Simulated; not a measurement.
**BP: the effect of functional**

The system is BP.

```
CELL_PARAMETERS angstrom
3.18832 0.00000 0.00000
-1.59416 2.76116 0.00000
0.00000 0.00000 5.29007
ATOMIC_POSITIONS crystal
P 0.33333 0.66667 0.37459
P 0.66667 0.33333 0.87459
B 0.33333 0.66667 0.00041
B 0.66667 0.33333 0.50041
```

Measurements of this composition are mostly on another form, of space group No. 216.

Alike in all runs:

- Program: an electronic-structure code
- Task: band structure
- Potentials or basis: all-electron LAPW, scalar-relativistic
- Basis error allowed: 0.002 eV/atom
- k mesh: 10 × 10 × 5
- Occupations: fermi-dirac, width 0.05 eV
- Spin: no spin polarisation

```csv
functional,cutoff,gap on the mesh (eV),pressure (GPa)
LDA,258 eV (chosen from the basis error),?,?
PBEsol,256 eV (chosen from the basis error),1.02,-1.5
r2SCAN,256 eV (chosen from the basis error),1.33,0.4
```

Task: What does the run with functional LDA give?

Result: gap on the mesh 1.06 eV; pressure -4.7 GPa.

Caveats: the mesh misses the band edges, which the band path finds closer together.

Wall times with 4 atoms in the input: LDA band structure, 11 s; PBEsol band structure, 11 s; r2SCAN band structure, 12 s. They ran on 2 threads of Arm Neoverse V1. The times give a sense of scale, and aren't a controlled comparison. The hosts were shared, and the program was a development build.
